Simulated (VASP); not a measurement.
The system is MgO2.

```xyz
12
Lattice="4.8286 0.0000 0.0000 0.0000 4.8286 0.0000 0.0000 0.0000 4.8286" Properties=species:S:1:pos:R:3 pbc="T T T"
Mg    0.0000    0.0000    0.0000
Mg    2.4143    0.0000    2.4143
Mg    2.4143    2.4143    0.0000
Mg    0.0000    2.4143    2.4143
O     2.8461    4.3968    0.4318
O     4.3968    0.4318    2.8461
O     0.4318    2.8461    4.3968
O     1.9825    1.9825    1.9825
O     2.8461    2.8461    2.8461
O     4.3968    1.9825    0.4318
O     0.4318    4.3968    1.9825
O     1.9825    0.4318    4.3968
```

The cell is a database's computed one.

| Item | Value |
| --- | --- |
| Program | VASP 6.6.1 |
| Task | relaxation of cell and atoms |
| Functional | RPBE |
| Potentials or basis | VASP PAW PBE potentials, release 64 (Mg, O) |
| Cutoff | 600 eV |
| k mesh | 6 × 6 × 6 |
| Occupations | fermi-dirac, width 0.05 eV |
| Spin | no spin polarisation |

At the start: pressure 9.9 GPa; volume 9.38 Å³/atom.

Q: How do energy, volume and symmetry change on relaxing?

A: Over 5 steps the energy falls by 19.7 meV/atom and the volume is 10.07 Å³/atom (+7.3 %); space group Pa-3 (No. 205, to 0.05 Å).

Step by step:
| step | energy change (eV) | largest force (eV/Å) | pressure (GPa) | volume (Å³) |
| --- | --- | --- | --- | --- |
| 1 | 0.0000 | 0.1479 | 9.87 | 112.58 |
| 2 | -0.1887 | 0.6248 | -2.26 | 122.26 |
| 3 | -0.2115 | 0.4517 | 0.43 | 119.72 |
| 4 | -0.2274 | 0.2905 | -0.06 | 121.44 |
| 5 | -0.2360 | 0.0045 | 0.09 | 120.81 |

Final structure:
```
CELL_PARAMETERS angstrom
4.94347 0.00000 0.00000
0.00000 4.94347 0.00000
0.00000 0.00000 4.94347
ATOMIC_POSITIONS crystal
Mg 0.00000 0.00000 0.00000
Mg 0.50000 0.00000 0.50000
Mg 0.50000 0.50000 0.00000
Mg 0.00000 0.50000 0.50000
O 0.58859 0.91141 0.08859
O 0.91141 0.08859 0.58859
O 0.08859 0.58859 0.91141
O 0.41141 0.41141 0.41141
O 0.58859 0.58859 0.58859
O 0.91141 0.41141 0.08859
O 0.08859 0.91141 0.41141
O 0.41141 0.08859 0.91141
```

Caveat: the PAW data sets were made with another functional, which shifts forces and pressure a little.

The RPBE cell relaxation behind this (12 atoms in its input) needed 4.1 min on one MPI rank of Intel Xeon 6975P-C (Granite Rapids). Launch command: `mpirun -np 1 vasp_std > vasp.out`. The host was shared, so the time is rough.
